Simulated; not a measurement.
# YGe2Ru2 squeezed and stretched

A database entry relaxed whole under r2SCAN (I4/mmm):

```
Y Ge Ru
1.0
    -2.11971    2.11971    4.90819
     2.11971   -2.11971    4.90819
     2.11971    2.11971   -4.90819
Y Ge Ru
1 2 2
Direct
  0.00000 0.00000 0.00000
  0.36915 0.36915 0.00000
  0.63085 0.63085 0.00000
  0.75000 0.25000 0.50000
  0.25000 0.75000 0.50000
```

The cell was scaled uniformly, its shape held, and the atoms relaxed at each volume with plane-wave PAW DFT (r2SCAN, 500 eV, 11×11×11 Γ-centred mesh, fermi-dirac occupations of width 0.100 eV; no spin, no spin-orbit coupling). One row is withheld.

```tsv
volume (Å³/atom)	energy over the lowest (meV/atom)	pressure (GPa)
16.584	32.9	10.52
16.937	14.1	6.60
17.290	?	?
17.643	0.0	0.00
17.996	3.0	-2.75
18.348	11.7	-5.19
18.701	25.5	-7.35
```

Question: Fit the pressures of the other rows to the third-order Birch-Murnaghan form.

Answer: With f = [(V₀/V)^(2/3) − 1]/2 and P = 3B₀f(1 + 2f)^(5/2)[1 + 3(B₀′ − 4)f/2], least squares gives V₀ = 17.64 Å³ an atom, B₀ = 146 GPa and B₀′ = 5.0; the rows miss the fit by less than 0.01 GPa. The slope of the energies differs from these pressures by less than 0.05 GPa.

Question: What does the withheld row hold?

Answer: The fit gives 3.10 GPa at 17.290 Å³; the run gave 3.10 GPa and 3.4 meV an atom.

Caveats: the shape of the cell was held, so B₀ is an upper bound where the axes differ in stiffness; 0 K, fixed nuclei; the symmetry was kept, and this need not be the phase that is stable at 0 K; one mesh for all volumes; pressure is positive in compression.

Time and hardware: 8 timed runs behind this (inputs of 5 atoms) took 41 to 70 s of wall time each (median 60 s), on 2 threads of Intel Xeon 6975P-C (Granite Rapids). Launch command: `dft run input.yaml --threads 2 --pin off --max-ram 5632MiB --backend cpu --events-out ev --progress --plain --runs-dir out`. The hosts were shared, so the times are rough. The program was a development build.
